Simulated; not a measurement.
NiHg, one cell by several methods

```
CELL_PARAMETERS angstrom
3.10170 0.00000 0.00000
0.00000 3.10170 0.00000
0.00000 0.00000 3.25815
ATOMIC_POSITIONS crystal
Ni 0.50000 0.50000 0.50000
Hg 0.00000 0.00000 0.00000
```

Atoms are numbered in the order listed.

The cell is the one relaxed in the Materials Project (mp-1057320), not relaxed further here; entries there can be hypothetical.

Spin polarisation is left out, and whether a magnetic state lies lower isn't shown here.

No spin–orbit coupling, which matters for the heavy atoms here.

Levels of theory: DFT, r2SCAN, PAW with the program's default frozen-core files, scalar-relativistic; DFT, r2SCAN, all-electron PAW with datasets made for the crystal, scalar-relativistic; DFT, r2SCAN, all-electron LAPW, scalar-relativistic.

For PAW: a Γ-centred 11×11×10 k mesh, Fermi–Dirac smearing of 0.05 eV, cutoff 500 eV, no spin polarisation; the PAW files were made with PBE, and the program remakes their frozen cores for this functional. The crystal-made all-electron datasets (AE datasets) take a cutoff of 280 eV at this cell. LAPW targets a basis error of 0.25 meV/atom. The runs share mesh, smearing and spin set-up. Plane-wave (PAW) pressures include the program's estimate of the Pulay term.

Stress and pressure are positive in compression.

No spin–orbit coupling: at heavy atoms the gradients can be off by tens of per cent for that reason.

In a metal, gradients converge slowly with the k mesh: the values move by tens of per cent from one mesh to another, at times in sign, so only the comparison on one mesh counts.

Levels count from the Fermi level.

```
                             quantity     PAW  AE datasets    LAPW
                       pressure (GPa)   -5.05        -4.99   -5.01
                      stress xx (GPa)   -4.93        -4.87   -4.89
                      stress zz (GPa)   -5.29        -5.24   -5.26
       highest filled level at M (eV)  -0.506       -0.505  -0.505
         lowest empty level at M (eV)   2.179        2.177   2.177
       highest filled level at X (eV)  -0.181       -0.181  -0.181
         lowest empty level at X (eV)  11.414       11.406  11.406
       highest filled level at Γ (eV)  -0.665       -0.663  -0.663
         lowest empty level at Γ (eV)   5.301        5.294   5.294
field gradient Vzz at Hg2 (10²¹ V/m²)   -1.12        -1.12       –
```

PAW's pressure differs from the LAPW value by -0.04 GPa. Datasets made for the crystal and LAPW share parts of one code, so their agreement isn't an independent check.

Time and hardware: 3 timed runs behind this (inputs of 2 atoms) needed 26 to 86 s of wall time each, on one thread (processor not recorded). The program was a development build.
